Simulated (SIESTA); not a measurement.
Crystal: MnPt.

```
CELL_PARAMETERS angstrom
2.83000 0.00000 0.00000
0.00000 2.83000 0.00000
0.00000 0.00000 3.66000
ATOMIC_POSITIONS crystal
Pt 0.50000 0.50000 0.50000
Mn 0.00000 0.00000 0.00000
```

Base run:

```yaml
Program: SIESTA 5.4.2
Functional: PBE
Potentials_or_basis: PseudoDojo 0.4 standard (PBE files)
Basis: DZP (energy shift 0.003 Ry; two zetas on semicore shells)
Grid_cutoff: 800 Ry
Energy_shift: 0.003 Ry
k_mesh: 9 × 9 × 7
Occupations: fermi-dirac, width 0.05 eV
Spin: collinear spin, ferromagnetic start
Starting_moments: "[0.0, 4.0] μB"
Fixed_moment: 2 μB
```

Its results: pressure -13.6 GPa; site moments Pt -0.15; Mn +2.15 μB.

After a change of settings the same cell gave: pressure 3.1 GPa; site moments Pt +0.09; Mn +3.91 μB. Which change was it?
A. fixed moment from 2 μB to 3 μB
B. fixed moment from 2 μB to 4 μB
C. fixed moment from 2 μB to 5 μB
D. fixed moment from 2 μB to 1 μB

B.

Caveats: short orbitals over semicore shells can move pressures by several GPa; the basis of atomic orbitals isn't converged, which shifts pressures, moduli and gaps; the total moment is fixed, so each spin has its own Fermi level; the moment is held away from its start (some runs).

Cost: 5 timed runs behind this (PBE single point; inputs of 2 atoms) needed 2.2 to 2.7 min of wall time each (median 2.4 min), on one thread of Intel Xeon Platinum 8259CL (Skylake/Cascade Lake). Launch command of the longest: `siesta < MnPt.fdf > MnPt.out 2>&1`. The hosts were shared with other jobs, which can slow a run.
